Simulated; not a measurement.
LuN:

```
Lu N
1.0
     0.00000    2.38300    2.38300
     2.38300    0.00000    2.38300
     2.38300    2.38300    0.00000
Lu N
1 1
Direct
  0.00000 0.00000 0.00000
  0.50000 0.50000 0.50000
```

Base run:

- Program: an electronic-structure code
- Functional: PBEsol
- Potentials or basis: built-in PAW
- Cutoff: 420 eV (not typed: the program's choice for these potentials)
- k mesh: 10 × 10 × 10
- Occupations: fermi-dirac, width 0.05 eV
- Spin: no spin polarisation

Its results: pressure -6.9 GPa.

After a change of settings the same cell gave: pressure -0.5 GPa. Which change was it?
A. functional from PBEsol to PBE; occupations from fermi-dirac, width 0.05 eV to gaussian, width 0.012 eV
B. functional from PBEsol to r2SCAN; cutoff from 420 eV (not typed: the program's choice for these potentials) to 500 eV (not typed: the program's choice for these potentials)
C. functional from PBEsol to revPBE
D. functional from PBEsol to BLYP

A.

Caveats: the PAW data sets come from PBE, with cores solved anew for the run's functional, which leaves a small shift of forces and pressure (some runs).

Cost: 7 timed runs behind this (inputs of 2 atoms) needed 0.99 to 10 s of wall time each (median 1.6 s), on 2 threads of Intel Xeon Platinum 8488C (Sapphire Rapids). Of these: PBE single point, 0.99 s; PBEsol band structure with spin-orbit coupling, 10 s. Each time covers all that its run computed. The hosts were shared, and the program was a development build.
